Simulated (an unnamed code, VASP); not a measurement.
## TiTe in VASP and in the unnamed code

INCAR

```
PREC = Accurate ; ENCUT = 520
EDIFF = 1E-7 ; ISMEAR = 1
SIGMA = 0.1 ; LREAL = False
LASPH = True ; NELM = 100
ALGO = Normal ; ISIF = 2
LWAVE = False ; LCHARG = True
GGA = PE ; LELF = True
LVHAR = True ; NBANDS = 26
```

File KPOINTS:

```
Automatic mesh
0
Gamma
  9 9 5
```

Contents of POSCAR:

```
TiTe
1.0
    3.8420000000      0.0000000000      0.0000000000
   -1.9210000000      3.3272700000      0.0000000000
    0.0000000000      0.0000000000      6.4030000000
Ti Te
2 2
Direct
    0.0000000000      0.0000000000      0.0000000000
    0.0000000000      0.0000000000      0.5000000000
    0.3333333333      0.6666666667      0.2500000000
    0.6666666667      0.3333333333      0.7500000000
```

Input for the unnamed code:

```yaml
crystal:
  lattice:
    - [3.842, 0.0, 0.0]
    - [-1.921, 3.32727, 0.0]
    - [0.0, 0.0, 6.403]
  atoms:
    - { symbol: Ti, position: [0.0, 0.0, 0.0] }
    - { symbol: Ti, position: [0.0, 0.0, 0.5] }
    - { symbol: Te, position: [0.3333333333333333, 0.6666666666666666, 0.25] }
    - { symbol: Te, position: [0.6666666666666666, 0.3333333333333333, 0.75] }
kpoints:
  mp_grid:
    grid: [9, 9, 5]
    shift: [0.0, 0.0, 0.0]
hamiltonian:
  xc: pbe
  pseudopotentials:
    kind: paw
scf:
  convergence:
    dr2_threshold: 1.0e-09
  mixing:
    algorithm: anderson
  occupations:
    method: methfessel_paxton
output:
  forces: true
  stress: true
  eigenvalues: true
```

Alike in both runs: task single point; functional PBE; k mesh 9 × 9 × 5; no spin polarisation.

|  | VASP | unnamed code |
| --- | --- | --- |
| version | VASP 6.6.1 | unnamed code |
| potentials or method | VASP PAW PBE potentials, release 64 (Ti_sv, Te) | plane waves, PAW |
| plane-wave cutoff (eV) | 520 | 420 |
| occupations | methfessel-paxton of order 1, width 0.1 eV | methfessel-paxton of order 1 |
| valence electrons in the cell | 36 | 56 |

The unnamed code gave:

* gap on the k mesh at the Fermi level (eV): none
* pressure (GPa): 7.9
* largest component of the traceless stress (GPa): 3.81

Task: Estimate VASP's values.

Result: gap on the k mesh at the Fermi level (eV): none; pressure (GPa): 7.9; largest component of the traceless stress (GPa): 3.82.

A gap of «none» marks a metal or a gap that the smearing closes. The two sets of potentials don't hold the same shells in valence. The unnamed code warned: «stress_scf_threshold_loose».

The runs have no spin-orbit coupling, so splittings on Te are missing.

Run times:

- unnamed code: 7.8 s of wall time on 1 thread of an Arm Neoverse V1.

Each run was timed once on a host shared with other jobs, which can slow it. A run may also have computed things that aren't shown. The unnamed code was a development build. These times show the scale of the cost.
